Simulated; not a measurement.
Runs of the program on AlIr. It takes space group Pm-3m (No. 221, cubic). Conventional cell: a = 2.995 Å, b = 2.995 Å, c = 2.995 Å, α = 90.00°, β = 90.00°, γ = 90.00°. Ir (site symmetry m-3m) is surrounded by 8 Al at 2.59 Å. Al (site symmetry m-3m) has 8 Ir at 2.59 Å as nearest neighbours. The cell comes from a database or a generator and needn't be the stable form of this composition.

```csv
level,cutoff (eV),gap on the mesh (eV),pressure (GPa)
LDA,420,1.09,(b)
PBEsol,420,1.12,-2.1
r2SCAN,500,1.24,-1.3
r2SCAN0,500,2.29,-6.9
HSE06,420,(a),-3.5
```

Alike in all rows: task projected density of states; potentials or basis built-in PAW; no spin polarisation; cell as given; k mesh 5 × 5 × 5; smearing fermi-dirac 0.05 eV.

Q: Estimate the missing entries.

A: (a) 1.54; (b) -7.1.

Caveats: odd divisions of the mesh miss points on the zone boundary, where band edges often lie, so the gap on the mesh can be too wide; spin-orbit coupling is left out, which moves the levels of the heavy elements; the PAW data sets come from PBE, with cores solved anew for the run's functional, which leaves a small shift of forces and pressure; the density of states is complete only up to the lowest level of the last band computed; the thresholds are loose for stress (some runs).

A k mesh can miss the band edges, and the runs leave out spin-orbit coupling on Ir.

Runs at the PBE level aren't shown here.

Run times: 5 timed runs behind this (inputs of 2 atoms) took 0.31 to 4.8 s of wall time each (median 0.58 s), on 2 threads of AMD EPYC 9R45 (Zen 5). Launch command: `dft run input.yaml --threads 2 --pin off --max-ram 5632MiB --backend cpu --events-out ev --progress --plain --runs-dir out`. The hosts were shared, and the program was a development build.
